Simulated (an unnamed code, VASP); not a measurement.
## One calculation of HfH2, two programs

The input INCAR:

```
PREC     = Accurate       # precision mode
ENCUT    = 520            # plane-wave cutoff, eV
EDIFF    = 1E-6           # SCF threshold, eV
ISMEAR   = 0              # smearing method
SIGMA    = 0.1            # smearing width, eV
LREAL    = False          # projectors in reciprocal space
LASPH    = True           # aspherical terms in the spheres
NELM     = 100            # most SCF steps
ALGO     = Normal         # electronic algorithm
ISIF     = 2              # what is computed and relaxed
LWAVE    = False          # write WAVECAR
LCHARG   = False          # write CHGCAR
GGA      = PE             # functional
NBANDS   = 13             # bands
```

Contents of KPOINTS:

```
regular mesh
0
Gamma
  8 8 8
```

File POSCAR:

```
HfH2
1.0
   -1.7307060000      1.7307060000      2.1448000000
    1.7307060000     -1.7307060000      2.1448000000
    1.7307060000      1.7307060000     -2.1448000000
Hf H
1 2
Direct
    0.0000000000      0.0000000000      0.0000000000
    0.2500000000      0.7500000000      0.5000000000
    0.7500000000      0.2500000000      0.5000000000
```

Input for the unnamed code:

```yaml
crystal:
  lattice:
    - [-1.730706, 1.730706, 2.1448]
    - [1.730706, -1.730706, 2.1448]
    - [1.730706, 1.730706, -2.1448]
  atoms:
    - { symbol: Hf, position: [0.0, 0.0, 0.0] }
    - { symbol: H, position: [0.25, 0.75, 0.5] }
    - { symbol: H, position: [0.75, 0.25, 0.5] }
basis:
  ecutwfc: 420
kpoints:
  mp_grid: { grid: [8, 8, 8] }
hamiltonian:
  xc: pbe
scf:
  occupations: { method: gaussian, width: 0.1 }
output:
  forces: true
  stress: true
  eigenvalues: true
```

The cell comes from a database or a generator and needn't be the stable form of this composition.

Alike in both runs: task single point; functional PBE; k mesh 8 × 8 × 8; occupations gaussian, width 0.1 eV; no spin polarisation.

|  | VASP | unnamed code |
| --- | --- | --- |
| version | VASP 6.6.1 | unnamed code |
| potentials or method | VASP PAW PBE potentials, release 64 (Hf_pv, H) | scalar-relativistic, plane waves, PAW |
| plane-wave cutoff (eV) | 520 | 420 |
| valence electrons in the cell | 12 | 28 |

VASP gave:

```
gap on the k mesh at the Fermi level (eV)       : none
pressure (GPa)                                  : 2.5
largest component of the traceless stress (GPa) : 0.41
```

Q: What did the unnamed code give for the same quantities?

A: gap on the k mesh at the Fermi level (eV): none; pressure (GPa): 3.3; largest component of the traceless stress (GPa): 0.43.

A gap of «none» marks a metal or a gap that the smearing closes. The two sets of potentials don't hold the same shells in valence.

The runs have no spin-orbit coupling, so splittings on Hf are missing.

How long it took:

- unnamed code: 1.7 s of wall time on 1 thread of an Arm Neoverse V1, started by `dft run input.yaml --threads 1 --pin off --max-ram 2560MiB --backend cpu --events-out ev --progress --plain --runs-dir out`.

Each run was timed once on a shared host, so it is rough. A run may also have computed things that aren't shown. The unnamed code was a development build. These times show the scale of the cost.
